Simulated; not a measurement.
**Al2Ru under pressure: fit and missing row**

Al2Ru, I4/mmm, a = 3.150 Å, c = 8.474 Å. The structure is a Materials Project entry; whether it is the stable form wasn't checked. The program: PBE, PAW, 420 eV, Γ-centred 18×18×18 mesh on 3 atoms, Gaussian smearing 0.10 eV; no spin polarisation. Cell and atoms are relaxed at each pressure, and no other structure is tried, so the rows at high pressure may lie past a change of phase.

| V (Å³/atom) | P (GPa) |
| --- | --- |
| ? | 90.00 |
| 11.530 | 49.98 |
| 12.482 | 25.01 |
| 13.168 | 11.96 |
| 13.700 | 3.98 |
| 13.932 | 1.00 |
| 14.012 | 0.02 |
| 14.099 | -1.00 |

Problem. Take V0 = 14.012 Å³/atom, count pressures from its P0 = 0.02 GPa, fit the third-order Birch–Murnaghan form to the other rows, and predict the missing volume.

Solution. With the Eulerian strain f = ½[(V0/V)^(2/3) − 1] and y = (P − P0)/[3f(1 + 2f)^(5/2)], the form is the line y = B0 + 1.5 B0 (B0′ − 4) f. Rows (f, y): 0.06940, 173.4; 0.04007, 171.4; 0.02114, 169.8; 0.00756, 168.2; 0.00191, 169.4; -0.00206, 166.8. Means f = 0.02300, y = 169.83; Σ(Δf)² = 0.003759, ΣΔfΔy = 0.3027; the slope is their ratio. y = 168.0 + 80.52 f GPa, so B0 = 168.0 GPa and B0′ = 4 + 2 × (80.52)/(3 × 168.0) = 4.32. P = 90.00 GPa is met at f = 0.10537 (y = 176.48), so V = V0 (1 + 2f)^(−3/2) = 10.518 Å³/atom. The run gave 10.503 Å³/atom, so the fit is 0.015 Å³/atom too high, 0.42 % of the span of the series, against an rms of 0.001 Å³/atom on the fitted rows. The row lies outside the fitted range. The points of y bend away from a line: a fourth-order term fitted to them gives P = 89.96 GPa at this row's volume (the line 90.73, the run 90.00).

The mesh isn't the same in all rows (18×18×18, 20×20×20).

Run times: 8 of the runs behind this (inputs of 3 atoms) took 65 s to 1.7 min of wall time each (median 72 s), on one thread of Arm Neoverse V2 (where recorded). For example: PBE cell relaxation, 65 s. Some hosts were shared with other jobs. The program was a development build.
